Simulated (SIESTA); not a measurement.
YVO4:

```
Y V O
1.0
    -3.55000    3.55000    3.13500
     3.55000   -3.55000    3.13500
     3.55000    3.55000   -3.13500
Y V O
2 2 8
Direct
  0.75000 0.25000 0.50000
  0.00000 0.00000 0.00000
  0.25000 0.75000 0.50000
  0.50000 0.50000 0.00000
  0.65000 0.84000 0.19000
  0.59000 0.90000 0.69000
  0.65000 0.46000 0.81000
  0.21000 0.90000 0.31000
  0.10000 0.79000 0.69000
  0.16000 0.35000 0.81000
  0.10000 0.41000 0.31000
  0.54000 0.35000 0.19000
```

Base run:

```yaml
Program: SIESTA 5.4.2
Functional: PBEsol
Potentials_or_basis: PseudoDojo 0.4 standard (PBEsol files)
Basis: DZP (energy shift 0.003 Ry; two zetas on semicore shells)
Grid_cutoff: 800 Ry
Energy_shift: 0.003 Ry
k_mesh: 6 × 6 × 6
Occupations: fermi-dirac, width 0.05 eV
Spin: collinear spin, ferromagnetic start
Starting_moments: "[0.0, 0.0, 2.0, 2.0, 0.0, 0.0, 0.0, 0.0, 0.0, 0.0, 0.0, 0.0] μB"
```

Its results: band gap on the k mesh 3.02 eV, direct; pressure 10.8 GPa; net moment 0.00 μB per cell; largest force 3.631 eV/Å.

**Question.** The run is repeated on the same cell with these changes: functional from PBEsol to LDA; potentials or basis from PseudoDojo 0.4 standard (PBEsol files) to PseudoDojo 0.4 standard (LDA files). What comes out?

**Answer.** Band gap on the k mesh 2.96 eV, direct; pressure 6.4 GPa; net moment 0.00 μB per cell; largest force 3.447 eV/Å.

Caveats: the basis of atomic orbitals isn't converged, which shifts pressures, moduli and gaps; forces of over 1 eV/Å show positions far from the minimum, so gaps and moduli don't describe the material at rest.

Not every run made on this cell is shown here.

Wall time of the runs with 12 atoms in the input: LDA band structure, 9.3 min; PBEsol band structure, 10 min. They ran on one thread of Arm Neoverse V2. Launch command: `siesta < YVO4.fdf > YVO4.out 2>&1`. This isn't a like-for-like benchmark. The hosts were shared with other jobs.
